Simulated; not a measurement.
## Sr$_{2}$H$_{6}$Ru: reading a single point

```
CELL_PARAMETERS angstrom
0.00000 3.79593 3.79593
3.79593 0.00000 3.79593
3.79593 3.79593 0.00000
ATOMIC_POSITIONS crystal
Ru 0.00000 0.00000 0.00000
Sr 0.25000 0.25000 0.25000
Sr 0.75000 0.75000 0.75000
H 0.77700 0.22300 0.22300
H 0.22300 0.77700 0.22300
H 0.22300 0.77700 0.77700
H 0.77700 0.22300 0.77700
H 0.22300 0.22300 0.77700
H 0.77700 0.77700 0.22300
```

Level: PBE, no spin polarisation; 420 eV; 6×6×6 Γ-centred mesh; fermi-dirac occupations (width 0.1 eV); the program, fixed geometry.

(1) Is it stable against the elements?

(2) Give the Bader charges.

(3) Metal or insulator? Give the gap.

(4) Is the cell too large or too small?

(5) Which atom feels the largest force, and which way?

Origin: a database entry at a rescaled volume.

Results:

(1) -0.58 eV an atom against the elements' usual phases (free molecules for gases, crystals otherwise, with no correction for O₂ or N₂), so it is bound against them; other compounds may still compete. Relaxing would lower it.

(2) Bader charges in e: Sr +1.45, Ru -0.02, H -0.48. In the mean Sr gives up most and H takes most.

(3) The gap is 2.25 eV, indirect (the least direct gap found is 2.31 eV).

(4) The pressure is 2.3 GPa (compression positive), so with the atoms held at these fractions the cell would first expand.

(5) The largest is on H6 (and as large on other atoms): 0.37 eV/Å, components (-0.37, 0.00, 0.00). It makes 180° with the line to a nearest neighbour, Ru1 at 1.69 Å, pointing away from it.

Cost: the run behind this (9 atoms in its input) took 55 s of wall time on one thread (processor not recorded). The program was a development build.
